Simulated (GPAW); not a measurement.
Runs of GPAW 26.7.0 on SnSe2. Symmetry: P-3m1, No. 164, trigonal system. Conventional cell: a = 3.811 Å, b = 3.811 Å, c = 6.136 Å, α = 90.00°, β = 90.00°, γ = 120.00°. Sn (site symmetry -3m) has 6 Se at 2.68 Å as nearest neighbours. Se (site symmetry 3m) is surrounded by 3 Sn at 2.68 Å. 

| level | potentials or basis | cell | optimizer | fmax | max steps | target pressure | eigensolver | gap on the mesh (eV) | pressure (GPa) | relaxed volume (Å³/atom) | largest force (eV/Å) |
| --- | --- | --- | --- | --- | --- | --- | --- | --- | --- | --- | --- |
| BP86 | PAW data sets generated in the run's folder for this functional, pw | relaxed to 5 GPa | FIRE | 0.02 eV/Å | 60 | 5 GPa | - | 0.41 | 5.0 | - | - |
| MS2 | GPAW PAW data sets (gpaw-data 1.2.1), pw | relaxed | LBFGS | 0.02 eV/Å | 60 | - | - | (b) | -0.1 | (a) | - |
| BLYP+D3 | PAW data sets generated in the run's folder for this functional, pw | relaxed | BFGS | 0.05 eV/Å | 60 | - | davidson | 0.52 | -0.1 | 28.08 | 0.01 |
| PBEsol+D3 | PAW data sets generated in the run's folder for this functional, pw | relaxed | BFGS | 0.05 eV/Å | 40 | - | - | 0.53 | 0.2 | 24.96 | 0.03 |

Alike in all rows: task relaxation of cell and atoms; no spin polarisation; k mesh 6 × 6 × 3; cutoff (eV) 600; smearing fermi-dirac 0.05 eV.

Fill in the values left out.

(a) 28.03; (b) 1.08.

Caveats: the real-space grid changes only in steps as the cell moves; spin-orbit coupling is left out, which moves the levels of the heavy elements; an odd mesh through Γ misses points on the zone boundary, where band edges often lie; the PAW data sets were made with another functional, which shifts forces and pressure a little (some runs).

A k mesh can miss the band edges, and the runs leave out spin-orbit coupling on Se, Sn.

Runs at the PBE level aren't shown here.

Wall times with 3 atoms in the input: BLYP+D3 cell relaxation, 91 s; PBEsol+D3 cell relaxation, 2.6 min; BP86 cell relaxation, 11 min; MS2 cell relaxation, 11 min. They ran on one thread of Intel Xeon Platinum 8488C (Sapphire Rapids) or Intel Xeon at 2.8 GHz (Skylake/Cascade Lake). Each time covers all that its run computed. The hosts were shared with other jobs, which can slow a run.
